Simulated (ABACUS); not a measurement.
Crystal: ZrB.

```xyz
2
Lattice="0.0000 2.3250 2.3250 2.3250 0.0000 2.3250 2.3250 2.3250 0.0000" Properties=species:S:1:pos:R:3 pbc="T T T"
Zr    0.0000    0.0000    0.0000
B     2.3250    2.3250    2.3250
```

* Program: ABACUS 3.10.1
* Task: single point
* Functional: PBE
* Potentials or basis: PseudoDojo NC SR 0.4.1 PBE standard
* Cutoff: 1361 eV
* Density cutoff: 5442 eV
* Basis: DZP LCAO (the cutoffs set its grid)
* k mesh: 10 × 10 × 10
* Occupations: fermi-dirac, width 0.05 eV
* Spin: no spin polarisation

On this cell: pressure 35.5 GPa; largest force zero by symmetry; band gap on the k mesh none (metal or under the smearing width).

The same run follows on a disturbed copy (atoms moved at random, drawn with an rms of 0.05 Å):

```
Zr B
1.0
     0.00000    2.32500    2.32500
     2.32500    0.00000    2.32500
     2.32500    2.32500    0.00000
Zr B
1 1
Direct
  0.99841 0.00989 0.00417
  0.50243 0.49132 0.51522
```

Task: What changes?

Result: The energy (extrapolated to zero smearing) moves by +6.5 meV/atom; pressure 35.6 GPa; largest force 0.516 eV/Å; band gap on the k mesh none (metal or under the smearing width).

Forces in eV/Å, atoms in the order of the input:
```
Zr  -0.174  0.350 -0.337
B    0.174 -0.350  0.337
```

Stress tensor (GPa, compression positive):
```
35.45  0.07 -0.07
 0.07 35.70  0.14
-0.07  0.14 35.68
```

Caveats: the atomic orbitals were generated for these runs and aren't a published set; the basis of atomic orbitals isn't converged, which shifts pressures, moduli and gaps; the pressure on the cell as given is tens of GPa (some runs).

Timing: of two timed runs behind this (PBE single point; inputs of 2 atoms), the shorter took 7.5 s of wall time and the longer 15 s, on 4 MPI ranks of AMD EPYC 7B13 (Zen 3). Launch command: `OMP_NUM_THREADS=1 mpirun -np 4 abacus > log`. The hosts were shared with other jobs, which can slow a run.
